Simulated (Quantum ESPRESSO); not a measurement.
# SnSb under changes of volume

One of the cells (41.394 Å³/atom); the others are scaled copies at fixed shape and fractional positions:

```
CELL_PARAMETERS angstrom
0.00000 3.45923 3.45923
3.45923 0.00000 3.45923
3.45923 3.45923 0.00000
ATOMIC_POSITIONS crystal
Sb 0.25000 0.25000 0.25000
Sn 0.00000 0.00000 0.00000
```

Measurements of this composition are mostly on another form, of space group No. 166.

- Program: Quantum ESPRESSO 7.5
- Functional: PBE
- Potentials or basis: SSSP 1.3 efficiency PBE
- Cutoff: 816 eV
- Density cutoff: 6531 eV
- k mesh: 7 × 7 × 7
- Occupations: fermi-dirac, width 0.05 eV
- Spin: no spin polarisation

```tsv
volume (Å³/atom)	energy over the lowest point (meV/atom)	pressure (GPa)
38.910	10.01	1.7
39.738	3.10	0.9
40.566	0.00	0.3
41.394	?	?
42.222	3.62	-0.9
43.050	9.65	-1.4
43.878	18.12	-1.8
```

What does the run at 41.394 Å³/atom give?

Energy over the lowest point 0.29 meV/atom; pressure -0.4 GPa.

Worked out: A Birch-Murnaghan fit of order 3 (a polynomial in V^(-2/3)) to the other rows has its minimum at 40.90 Å³/atom with B0 = V·E''(V) = 31 GPa and B' = 4.6. It gives 0.29 meV/atom at 41.394 Å³/atom, against the run's 0.29, and -dE/dV = -0.4 GPa, against -0.4.

Energies are extrapolated to zero smearing.

Run times: 7 timed runs behind this (PBE single point; inputs of 2 atoms) took 48 to 58 s of wall time each (median 52 s), on one thread of AMD EPYC 9R14 (Zen 4). Launch command: `OMP_NUM_THREADS=1 pw.x -in pw.in > pw.out`. The hosts were shared, so the times are rough.
